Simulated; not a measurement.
## Structures of PO₂: which is lowest?

Plane-wave DFT with scalar-relativistic PAW potentials, cutoff 500 eV, Γ-centred meshes chosen by cell and gap, Gaussian smearing with energies taken to zero width. Every cell was relaxed (cell and atoms) in a run of its own, within the symmetry of its start. Functional: r2SCAN.

Relaxed structures (starts from databases or built by putting these elements on another compound's sites):
A. Aea2, 6 atoms in the computed cell, a = 7.741 Å, b = 4.420 Å, c = 4.477 Å; sites (symmetry × multiplicity) P ..2 × 4, O 1 × 8; start: built
B. Imma, 12 atoms in the computed cell, a = 5.200 Å, b = 6.810 Å, c = 10.806 Å; sites (symmetry × multiplicity) P m.. × 8, O .2. × 8 + 2/m.. × 4 + mm2 × 4; start: built

Task: Rank them by energy. Could pressure change the order?

Result:
| structure | group | E − E(lowest) (meV/atom) | V (Å³/atom) | gap on mesh (eV) |
| --- | --- | --- | --- | --- |
| B | Imma | 0.0 | 15.94 | 0.00 |
| A | Aea2 | 148 | 12.76 | 0.00 |

B is lowest, 148 meV/atom under A. A is denser by 3.18 Å³/atom, so pressure favours it: ΔE/ΔV, with ΔE in eV and 1 eV/Å³ = 160.2 GPa, gives about 7 GPa for equal enthalpy if both cells were rigid, a rough figure since the two compress differently. Other structures may lie lower than all of these, and vibrations aren't counted.

Spin polarisation was left out, and a magnetic state may lie lower.

Time and hardware: of two timed runs behind this (r2SCAN cell relaxation; inputs of 6 to 12 atoms), the shorter took 4.4 min of wall time and the longer 5.7 min, on 1 to 2 threads of virtual AMD Turin (Zen 5), where recorded. Some hosts were shared, so the times are rough. The program was a development build.
